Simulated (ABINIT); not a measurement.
Runs of ABINIT 10.8.3 (patched build) on TiPd. Symmetry: Pm-3m, No. 221, cubic system. The conventional cell has a = 3.180 Å, b = 3.180 Å, c = 3.180 Å, α = 90.00°, β = 90.00°, γ = 90.00°. Pd (site symmetry m-3m) has 8 Ti at 2.75 Å as nearest neighbours. Around Ti (site symmetry m-3m) lie 8 Pd at 2.75 Å. 

```csv
task,level,cutoff (eV),fine-grid cutoff,gap on the mesh (eV),pressure (GPa),V0 of scaled cells (Å³/atom),B0 (GPa)
equation of state,HCTH407,599,1197.3 eV,-,-,16.01,138
band structure,AM05,599,1197.3 eV,none,(b),-,-
equation of state,revPBE,599,1197.3 eV,-,-,16.35,(a)
band structure,PW91,599,1197.3 eV,none,-0.5,-,-
```

Alike in all rows: potentials or basis JTH PAW PBE v2.0; no spin polarisation; cell as given; k mesh 8 × 8 × 8; smearing fermi-dirac 0.05 eV.

Problem. Fill in the values left out.

Solution. (a) 142; (b) -6.8.

Caveats: the PAW data sets were made with another functional, which shifts forces and pressure a little; pressures at fixed basis lie under the slope of the energies (some runs).

A k mesh can miss the band edges, and the runs leave out spin-orbit coupling on Pd.

A gap of «none» marks a metal or a gap under the smearing width.

Wall times with 2 atoms in the input: AM05 band structure, 39 s; PW91 band structure, 46 s; HCTH407 equation of state, 1.9 min; revPBE equation of state, 2.7 min. They ran on one thread of AMD EPYC 9R45 (Zen 5). Launch command: `abinit run.abi > log 2>&1`. The times give a sense of scale, and aren't a controlled comparison. The hosts were shared with other jobs.
